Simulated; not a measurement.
Crystal: ZrSnTe.

```xyz
6
Lattice="4.0971 0.0000 0.0000 0.0000 4.0971 0.0000 0.0000 0.0000 8.7858" Properties=species:S:1:pos:R:3 pbc="T T T"
Te    0.0000    2.0485    3.3438
Te    2.0485    0.0000    5.4421
Sn    2.0485    2.0485    0.0000
Sn    0.0000    0.0000    0.0000
Zr    0.0000    2.0485    6.4702
Zr    2.0485    0.0000    2.3156
```

The cell comes from a database or a generator and needn't be the stable form of this composition.

Base run:

| Item | Value |
| --- | --- |
| Program | unnamed code |
| Functional | PBEsol |
| Potentials or basis | built-in PAW |
| Cutoff | 420 eV |
| Density cutoff | 1680 eV |
| k mesh | 7 × 7 × 3 |
| Occupations | fermi-dirac, width 0.05 eV |
| Spin | no spin polarisation |

Its results: band gap on the k mesh 0.08 eV, indirect (least direct gap 0.40 eV); pressure -3.3 GPa; largest force 0.050 eV/Å.

Q: The run is repeated on the same cell with these changes: k mesh from 7 × 7 × 3 to 5 × 5 × 3. What comes out?

A: Band gap on the k mesh none (metal or under the smearing width); pressure -3.3 GPa; largest force 0.104 eV/Å.

Caveats: the PAW data sets come from PBE, with cores solved anew for the run's functional, which leaves a small shift of forces and pressure; odd divisions of the mesh miss points on the zone boundary, where band edges often lie, so the gap on the mesh can be too wide (some runs); spin-orbit coupling is left out, which moves the levels of the heavy elements (some runs).

A k mesh can miss the band edges.

Not every run made on this cell is shown here.

Wall times with 6 atoms in the input: PBEsol single point, 9.6 s on one thread of Intel Xeon at 2.3 GHz; PBEsol band structure, 17 s on 2 threads of Arm Neoverse V1. Launch command of the longer: `dft run input.yaml --threads 2 --pin off --max-ram 5632MiB --backend cpu --events-out ev --progress --plain --runs-dir out`. The times give a sense of scale, and aren't a controlled comparison. The hosts were shared with other jobs. The program was a development build.
